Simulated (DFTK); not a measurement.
The system is ZnSe (Stilleite).

```
Se Zn
1.0
     0.00000    2.83380    2.83380
     2.83380    0.00000    2.83380
     2.83380    2.83380    0.00000
Se Zn
1 1
Direct
  0.75000 0.75000 0.75000
  0.00000 0.00000 0.00000
```

Base run:

* Program: DFTK 0.8.2
* Functional: PBE
* Potentials or basis: dojo.nc.sr.pbe.v0_4_1.standard.upf (PBE)
* Cutoff: 1170 eV
* k mesh: 8 × 8 × 8
* Occupations: fermi-dirac, width 0.05 eV
* Spin: no spin polarisation

Its results: band gap on the k mesh 1.29 eV, direct.

Q: The run is repeated on the same cell with these changes: functional from PBE to PBEsol; potentials or basis from dojo.nc.sr.pbe.v0_4_1.standard.upf (PBE) to dojo.nc.sr.pbesol.v0_4_1.standard.upf (PBEsol). What comes out?

A: Band gap on the k mesh 1.17 eV, direct.

A k mesh can miss the band edges.

Not every run made on this cell is shown here.

Of two timed runs behind this (inputs of 2 atoms), the shorter took 3.6 min of wall time and the longer 5.7 min, on one thread of Intel Xeon Platinum 8259CL (Skylake/Cascade Lake) or Intel Xeon Platinum 8559C (Emerald Rapids). The hosts were shared with other jobs.
